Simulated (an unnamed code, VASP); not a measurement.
# One calculation of CdO (Monteponite), two programs

```
Cd O
1.0
     0.00000    2.34950    2.34950
     2.34950    0.00000    2.34950
     2.34950    2.34950    0.00000
Cd O
1 1
Direct
  0.00000 0.00000 0.00000
  0.50000 0.50000 0.50000
```

Alike in both runs: task single point; functional PBE; k mesh 10 × 10 × 10; occupations gaussian, width 0.1 eV; no spin polarisation.

|  | VASP | unnamed code |
| --- | --- | --- |
| version | VASP 6.6.1 | unnamed code |
| potentials or method | VASP PAW PBE potentials, release 64 (Cd, O) | unnamed-code PAW |
| plane-wave cutoff (eV) | 520 | 420 |
| valence electrons in the cell | 18 | 26 |

```csv
,VASP,unnamed code,unnamed code less VASP
gap on the k mesh at the Fermi level (eV),none,none,-
pressure (GPa),7.6,6.1,-1.53
```

A gap of «none» marks a metal or a gap that the smearing closes. With one functional, cell and mesh, what is left measures potentials, basis and numerics. The two sets of potentials don't hold the same shells in valence.

Caveats: this crystal is a semiconductor, whose small gap the functional closes, so the metal is an error of the method; the pressure holds a Pulay correction of +0.5 GPa for the finite cutoff (unnamed code).

How long it took:

|  | VASP | unnamed code |
| --- | --- | --- |
| wall time | not given | 0.77 s |
| run on | 1 core | 2 threads |
| processor | Intel Xeon 6975P-C (Granite Rapids) | Arm Neoverse V1 |
| launch command | `python run.py` | `dft run input.yaml --threads 2 --pin off --max-ram 5632MiB --backend cpu --events-out ev --progress --plain --runs-dir out` |

Each time is that of a single run on a shared host, so it is rough. A time includes anything else that the run computed. The unnamed code was a development build. These times show the scale of the cost.
